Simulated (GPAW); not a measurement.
# CeO (Fm-3m) in GPAW: convergence with density grid spacing (A)

Aim: find how far density grid spacing (A) must go before the results for CeO settle, at LDA. This setting moves, with any that are tied to it; all else stays.

Program: GPAW 26.7.0. These are calculated values, not measurements. Logs are shortened: lines on timing, memory, paths and dates and some standing lists are left out, and cuts for length are marked. The log counts tension as positive stress, the text compression.

## Step 1: The structure

The structure is cubic, space group Fm-3m (No. 225). Conventional cell: a = 4.966 Å, b = 4.966 Å, c = 4.966 Å, α = 90.00°, β = 90.00°, γ = 90.00°. Ce (site symmetry m-3m) has 6 O at 2.48 Å as nearest neighbours. Around O (site symmetry m-3m) lie 6 Ce at 2.48 Å.

The cell comes from a database or a generator and needn't be the stable form of this composition.

## Step 2: With density grid spacing (A) 0.24

Contents of run.py:

```python
from ase.dft.bandgap import bandgap
from ase.io import read, write
from ase.units import GPa
from gpaw import GPAW, PW

atoms = read('CeO.xyz')
atoms.set_initial_magnetic_moments([1.0, 0.0])

calc = GPAW(mode=PW(800),
            h=0.24,
            xc='LDA',
            kpts={'size': (7, 7, 7), 'gamma': True},
            occupations={'name': 'fermi-dirac', 'width': 0.05},
            nbands=22,
            convergence={'density': 1e-05, 'energy': 1e-05},
            maxiter=100,
            txt='gpaw.txt')
atoms.calc = calc
energy = atoms.get_potential_energy()
forces = atoms.get_forces()
stress = atoms.get_stress()
calc.write('gs.gpw')
write('result.traj', atoms)
print(f'Energy: {energy:.6f} eV')
print('Forces (eV/A):')
print(forces.round(4))
print('Stress (GPa):', (stress / GPa).round(3))
print('Moments:', calc.get_magnetic_moments().round(3))
print('Fermi level:', round(calc.get_fermi_level(), 4), 'eV')
print(f'Gap: {bandgap(calc)[0]:.4f} eV, direct: {bandgap(calc, direct=True)[0]:.4f} eV')
```

Contents of CeO.xyz:

```xyz
2
Lattice="0.0000000000 2.4831414422 2.4831414422 2.4831414422 0.0000000000 2.4831414422 2.4831414422 2.4831414422 0.0000000000" Properties=species:S:1:pos:R:3 pbc="T T T"
Ce     0.0000000000      0.0000000000      0.0000000000
O      2.4831414422      2.4831414422      2.4831414422
```

Potentials or basis: the program's PAW data sets (release 1.2.1) made for this functional, pw.

On the command line:

```
$ OMP_NUM_THREADS=1 python run.py
```

Wall time 2.4 s (1 thread of Arm Neoverse V1, shared host); peak memory 0.14 GiB.

The input was rejected before any iteration.

## Step 3: With density grid spacing (A) 0.2

run.py: that of step 2 with these lines changed.

```diff
@@ -9,3 +9,3 @@
 calc = GPAW(mode=PW(800),
-            h=0.24,
+            h=0.2,
             xc='LDA',
```

CeO.xyz is that of step 2.

Potentials or basis: the program's PAW data sets (release 1.2.1) made for this functional, pw.

On the command line:

```
$ OMP_NUM_THREADS=1 python run.py
```

gpaw.txt:

```text
__  _  _
 | _ |_)|_||  |
 |__||  | ||/\| - 26.7.0

Input parameters:
  mode=PW(ecut=800.0),
  convergence={'density': 1e-05, 'energy': 1e-05},
  h=0.2,
  kpts=MonkhorstPack(size=(7, 7, 7), gamma=True),
  maxiter=100,
  nbands=22,
  occupations=Occupations(name='fermi-dirac', width=0.05),
  xc=XC(name='LDA')

Diagonalizing LCAO Hamiltonian
Converting LCAO to pw mode

               O

       Ce

Atoms  # Å, Bohr magnetons
|   | symbol |        x |        y |        z |    initial magnetic moments |
|---|--------|----------|----------|----------|-----------------------------|
| 0 |     Ce | 0.000000 | 0.000000 | 0.000000 | ( 0.0000,  0.0000,  1.0000) |
| 1 |      O | 2.483141 | 2.483141 | 2.483141 | ( 0.0000,  0.0000,  0.0000) |

Unit cell  # Å
| periodic |        x |        y |        z |  lengths |    angles |
|----------|----------|----------|----------|----------|-----------|
|      yes | 0.000000 | 2.483141 | 2.483141 | 3.511692 | 60.000000 |
|      yes | 2.483141 | 0.000000 | 2.483141 | 3.511692 | 60.000000 |
|      yes | 2.483141 | 2.483141 | 0.000000 | 3.511692 | 60.000000 |

Number of symmetries: 48
Symmetry operations  # r_c * U_cc + t_c -> r_c
|    | kind |            matrix            |
|----|------|------------------------------|
|  0 |  σ   |  1, 0, 0,  1, 0,-1,  1,-1, 0 |
|  1 |  C2  |  1, 0, 0,  1,-1, 0,  1, 0,-1 |
|  2 |  E   |  1, 0, 0,  0, 1, 0,  0, 0, 1 |
|  3 |  σ   |  1, 0, 0,  0, 0, 1,  0, 1, 0 |
|  4 |  C4  |  1, 0,-1,  1, 0, 0,  1,-1, 0 |
|  5 |  S6  |  1, 0,-1,  1,-1, 0,  1, 0, 0 |
|  6 |  σ   |  1, 0,-1,  0, 1,-1,  0, 0,-1 |
|  7 |  C3  |  1, 0,-1,  0, 0,-1,  0, 1,-1 |
|  8 |  S6  |  1,-1, 0,  1, 0, 0,  1, 0,-1 |
|  9 |  C4  |  1,-1, 0,  1, 0,-1,  1, 0, 0 |
| 10 |  C3  |  1,-1, 0,  0,-1, 1,  0,-1, 0 |
| 11 |  σ   |  1,-1, 0,  0,-1, 0,  0,-1, 1 |
| 12 |  σ   |  0, 1, 0,  1, 0, 0,  0, 0, 1 |
| 13 |  C4  |  0, 1, 0,  0, 1,-1, -1, 1, 0 |
| 14 |  C3  |  0, 1, 0,  0, 0, 1,  1, 0, 0 |
| 15 |  S6  |  0, 1, 0, -1, 1, 0,  0, 1,-1 |
| 16 |  C2  |  0, 1,-1,  1, 0,-1,  0, 0,-1 |
| 17 |  σ   |  0, 1,-1,  0, 1, 0, -1, 1, 0 |
| 18 |  S4  |  0, 1,-1,  0, 0,-1,  1, 0,-1 |
| 19 |  C4  |  0, 1,-1, -1, 1, 0,  0, 1, 0 |
| 20 |  C3  |  0, 0, 1,  1, 0, 0,  0, 1, 0 |
| 21 |  σ   |  0, 0, 1,  0, 1, 0,  1, 0, 0 |
| 22 |  S6  |  0, 0, 1,  0,-1, 1, -1, 0, 1 |
| 23 |  C4  |  0, 0, 1, -1, 0, 1,  0,-1, 1 |
| 24 |  S4  |  0, 0,-1,  1, 0,-1,  0, 1,-1 |
| 25 |  C3  |  0, 0,-1,  0, 1,-1,  1, 0,-1 |
| 26 |  C2  |  0, 0,-1,  0,-1, 0, -1, 0, 0 |
| 27 |  S6  |  0, 0,-1, -1, 0, 0,  0,-1, 0 |
| 28 |  S4  |  0,-1, 1,  1,-1, 0,  0,-1, 0 |
| 29 |  C4  |  0,-1, 1,  0, 0, 1, -1, 0, 1 |
| 30 |  C2  |  0,-1, 1,  0,-1, 0,  1,-1, 0 |
| 31 |  σ   |  0,-1, 1, -1, 0, 1,  0, 0, 1 |
| 32 |  C3  |  0,-1, 0,  1,-1, 0,  0,-1, 1 |
| 33 |  S6  |  0,-1, 0,  0, 0,-1, -1, 0, 0 |
| 34 |  S4  |  0,-1, 0,  0,-1, 1,  1,-1, 0 |
| 35 |  C2  |  0,-1, 0, -1, 0, 0,  0, 0,-1 |
| 36 |  C2  | -1, 1, 0,  0, 1, 0,  0, 1,-1 |
| 37 |  S6  | -1, 1, 0,  0, 1,-1,  0, 1, 0 |
| 38 |  S4  | -1, 1, 0, -1, 0, 1, -1, 0, 0 |
| 39 |  C3  | -1, 1, 0, -1, 0, 0, -1, 0, 1 |
| 40 |  S6  | -1, 0, 1,  0, 0, 1,  0,-1, 1 |
| 41 |  C2  | -1, 0, 1,  0,-1, 1,  0, 0, 1 |
| 42 |  C3  | -1, 0, 1, -1, 1, 0, -1, 0, 0 |
| 43 |  S4  | -1, 0, 1, -1, 0, 0, -1, 1, 0 |
| 44 |  C2  | -1, 0, 0,  0, 0,-1,  0,-1, 0 |
| 45 |  i   | -1, 0, 0,  0,-1, 0,  0, 0,-1 |
| 46 |  σ   | -1, 0, 0, -1, 1, 0, -1, 0, 1 |
| 47 |  C2  | -1, 0, 0, -1, 0, 1, -1, 1, 0 |

[... 89 lines left out ...]
    |------|--------|-------------|----------|
    |   2s |  2.000 |     -23.752 |    0.688 |
    |   2p |  4.000 |      -9.195 |    0.598 |
    |    s |        |       3.459 |    0.688 |
    |    p |        |      18.016 |    0.598 |
    |    d |        |       0.000 |    0.619 |

    Using partial waves for O as LCAO basis

Reference energy: -242953.459994  # eV

eigensolver:
  PPCG
  Converge bands: occupied
  niter=2

density mixing:
  MSR1-Mixer
  Pratt-step length: 0.05
  Maximum mixing coefficient: 0.75
  Old densities: 10
  SVD Regularization: 0.005
  Good broyden scale: 1.0
  Trust region scale: 1.0
  Backstep threshold: 4.0
  History deletion threshold: 6.0
  Fourier metric: weight=20.0, sigma=0.015

occupation numbers:
  Fermi-Dirac:
    width: 0.0500  # eV

poisson solver:
  ecut: 6400.0  # eV

xc functional:
  name: None

convergence criteria:
- Maximum integral of absolute [dens]ity change: 1e-05 electrons / valence electron
- Maximum [total energy] change in last 3 cyles: 1e-05 eV / valence electron
- Maximum integral of absolute [eigenst]ate change: 4e-08 eV^2 / valence electron
maximum number of iterations: 100

SCF iterations
|iter     | |      energy | eigst |  dens |  magmom |
|---------|-|-------------|-------|-------|---------|
|iter:   1| |  -21.351797 | -0.55 |       |  +0.9961|
|iter:   2| |  -20.165661 | -1.94 | -0.58 |  +1.0450|
|iter:   3| |  -18.559657 | -0.80 | -0.67 |  +1.2532|
|iter:   4| |  -18.525629 | -2.46 | -1.07 |  +0.9842|
|iter:   5| |  -18.612280 | -2.25 | -1.31 |  +0.5531|
|iter:   6| |  -18.576694 | -2.47 | -1.45 |  +0.1746|
|iter:   7| |  -18.577310 | -3.90 | -2.09 |  +0.1789|
|iter:   8| |  -18.577489 | -4.70 | -2.30 |  +0.1173|
|iter:   9| |  -18.577742 | -5.02 | -2.75 |  +0.0384|
|iter:  10| |  -18.577792 | -5.37 | -2.93 |  -0.0258|
|iter:  11| |  -18.577871c| -6.34 | -3.12 |  -0.0227|
|iter:  12| |  -18.577857c| -6.47 | -3.36 |  -0.0080|
|iter:  13| |  -18.577859c| -7.20 | -3.74 |  +0.0000|
|iter:  14| |  -18.577857c| -7.96c| -4.61 |  +0.0005|
|iter:  15| |  -18.577857c| -8.15c| -5.04c|  +0.0000|

Converged in 15 steps
Energy contributions relative to reference atoms: (reference = -242953.459994)

Energy contributions:
  Kinetic:           2.300150
  Coulomb:          -3.013122
  Zero:              0.368677
  External:          0.000000
  Xc:              -18.220135
  Entropy:          -0.026854
  Spinorbit:         0.000000
  ----------------------------
  Free energy:     -18.591284
  Extrapolated:    -18.577857

dipole moment: (-31.610707, -31.610707, -31.610707)  # |e|*Ang

Total magnetic moment: (0.000000, 0.000000, 0.000009)

Local magnetic moments
|        x |        y |        z |
|----------|----------|----------|
| 0.000000 | 0.000000 | 0.000001 |  # Ce   0
| 0.000000 | 0.000000 | 0.000005 |  # O    1

Fermi level: 13.781
Eigenvalues  # (at kpt = [0.000, 0.000, 0.000])
| band index |      eig [eV] | occ [0-1] |      eig [eV] | occ [0-1] |
|------------|---------------|-----------|---------------|-----------|
|          0 |       -21.218 |     1.000 |       -21.218 |     1.000 |
|          1 |        -5.312 |     1.000 |        -5.312 |     1.000 |
|          2 |        -2.922 |     1.000 |        -2.922 |     1.000 |
|          3 |        -2.922 |     1.000 |        -2.922 |     1.000 |
|          4 |        -2.922 |     1.000 |        -2.922 |     1.000 |
|          5 |         8.995 |     1.000 |         8.995 |     1.000 |
[... 9 lines left out ...]
|         15 |        14.930 |     0.000 |        14.930 |     0.000 |
|         16 |        14.930 |     0.000 |        14.930 |     0.000 |
|        ... |               |           |               |           |
|         21 |        23.521 |     0.000 |        23.521 |     0.000 |

No gap
No difference between direct/indirect transitions

Forces  # eV/Ang
|       x |        y |       z |
|---------|----------|---------|
| 0.00000 |  0.00000 | 0.00000 |  # Ce   0
| 0.00000 | -0.00000 | 0.00000 |  # O    1

Stress tensor  # eV/Ang^3
|        x |        y |        z |
|----------|----------|----------|
| 0.047974 | 0.000000 | 0.000000 |
| 0.000000 | 0.047974 | 0.000000 |
| 0.000000 | 0.000000 | 0.047974 |

# Writing to gs.gpw (mode='')
```

Run time: 33 s. Hardware: 1 thread of Arm Neoverse V1, shared host; peak memory 0.18 GiB.

Results:

| Item | Value |
| --- | --- |
| Free energy | -18.5913 eV |
| Pressure | -7.7 GPa |
| Band gap on the k mesh | none (metal or under the smearing width) |
| Net moment | 0.00 μB per cell |

## Step 4: With density grid spacing (A) 0.17

run.py: that of step 3 with these lines changed.

```diff
@@ -9,3 +9,3 @@
 calc = GPAW(mode=PW(800),
-            h=0.2,
+            h=0.17,
             xc='LDA',
```

CeO.xyz is that of step 3.

On the command line:

```
$ OMP_NUM_THREADS=1 python run.py
```

Run time: 44 s. Hardware: 1 thread of Arm Neoverse V1, shared host; peak memory 0.19 GiB.

What came out:

```
Free energy            : -18.5859 eV
Pressure               : -7.6 GPa
Band gap on the k mesh : none (metal or under the smearing width)
Net moment             : 0.00 μB per cell
```

## Step 5: With density grid spacing (A) 0.15

run.py: that of step 4 with these lines changed.

```diff
@@ -9,3 +9,3 @@
 calc = GPAW(mode=PW(800),
-            h=0.17,
+            h=0.15,
             xc='LDA',
```

CeO.xyz is that of step 4.

On the command line:

```
$ OMP_NUM_THREADS=1 python run.py
```

Wall time 49 s (1 thread of Arm Neoverse V1, shared host); peak memory 0.21 GiB.

The run converged. Its results:

* Free energy: -18.5848 eV
* Pressure: -7.6 GPa
* Band gap on the k mesh: none (metal or under the smearing width)
* Net moment: 0.00 μB per cell

## Step 6: With density grid spacing (A) 0.13

run.py: that of step 5 with these lines changed.

```diff
@@ -9,3 +9,3 @@
 calc = GPAW(mode=PW(800),
-            h=0.15,
+            h=0.13,
             xc='LDA',
```

CeO.xyz is that of step 5.

Potentials or basis: the program's PAW data sets (release 1.2.1) made for this functional, pw.

On the command line:

```
$ OMP_NUM_THREADS=1 python run.py
```

Wall time 69 s (1 thread of Arm Neoverse V1, shared host); peak memory 0.23 GiB.

The run converged. Its results:

```
Free energy            : -18.5848 eV
Pressure               : -7.6 GPa
Band gap on the k mesh : none (metal or under the smearing width)
Net moment             : 0.00 μB per cell
```

## Step 7: With density grid spacing (A) 0.11

run.py: that of step 6 with these lines changed.

```diff
@@ -9,3 +9,3 @@
 calc = GPAW(mode=PW(800),
-            h=0.13,
+            h=0.11,
             xc='LDA',
```

CeO.xyz is that of step 6.

On the command line:

```
$ OMP_NUM_THREADS=1 python run.py
```

It took 67 s on 1 thread of Arm Neoverse V1, shared host; peak memory 0.27 GiB.

Results (log left out):

```
Free energy            : -18.5848 eV
Pressure               : -7.6 GPa
Band gap on the k mesh : none (metal or under the smearing width)
Net moment             : 0.00 μB per cell
```

## Step 8: With density grid spacing (A) 0.09

run.py: that of step 7 with these lines changed.

```diff
@@ -9,3 +9,3 @@
 calc = GPAW(mode=PW(800),
-            h=0.11,
+            h=0.09,
             xc='LDA',
```

CeO.xyz is that of step 7.

On the command line:

```
$ OMP_NUM_THREADS=1 python run.py
```

It took 2.6 min on 1 thread of Arm Neoverse V1, shared host; peak memory 0.38 GiB.

It converged, with:

- Free energy: -18.5848 eV
- Pressure: -7.6 GPa
- Band gap on the k mesh: none (metal or under the smearing width)
- Net moment: 0.00 μB per cell

## Step 9: The series at a glance

```
density grid spacing (A)  energy less the tightest run, at zero smearing (meV/atom)  pressure (GPa)  SCF cycles  CPU time (s)  peak memory (GiB)
                    0.24                                                    refused               -           -             -                  -
                     0.2                                                      -3.24           -7.69          15            33               0.18
                    0.17                                                      -0.55           -7.62          15            44               0.19
                    0.15                                                       0.00           -7.64          15            49               0.21
                    0.13                                                       0.00           -7.64          15            69               0.23
                    0.11                                                       0.00           -7.64          15            67               0.27
                    0.09                                                       0.00           -7.64          15           160               0.38
```

Against the tightest run, the energy stays within 1 meV/atom from 0.17 on; the pressure stays within 0.1 GPa from 0.2 on. The tightest run that finished is the yardstick and may itself not be fully converged.

Caveats: one-centre terms of the f shell are cut off; the magnetic or orbital state may not be the lowest; spin-orbit coupling is left out, which moves the levels of the heavy elements; without U or exact exchange the f levels are misplaced, which can close gaps and shift moments and volumes.
